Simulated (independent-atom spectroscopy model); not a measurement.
Calculated for a thin film: kinematic factor at the mean atomic weight, Rutherford cross section in the laboratory frame with L'Ecuyer screening, area = atoms × cross section. Energy loss, isotope splitting and nuclear resonances are left out, resolution is ideal, and atoms about as light as the ion give no peak. Conditions: 1 MeV ⁴He ions, scattering angle 165°.

**Question.** Which composition gives this spectrum?

| energy (keV) | relative intensity |
| --- | --- |
| 366 | 7.9 |
| 835 | 100.0 |
| 876 | 86.2 |

In this model the signal per atom, relative to the largest, is 0.0230 for the peak at 366, 0.580 for the peak at 835, 1.00 for the peak at 876.

A. Sr₂SnO₄
B. Sr₃SnO
C. Sr₃Sn₂O₇
D. Sr₂Sn₂O₃

**Answer.** A. Assignments: 366 O, 835 Sr, 876 Sn. Intensity over signal per atom gives O 7.9/0.0230 ≈ 340, Sr 100.0/0.580 ≈ 170, Sn 86.2/1.00 ≈ 86, in the ratio 4 : 2 : 1.
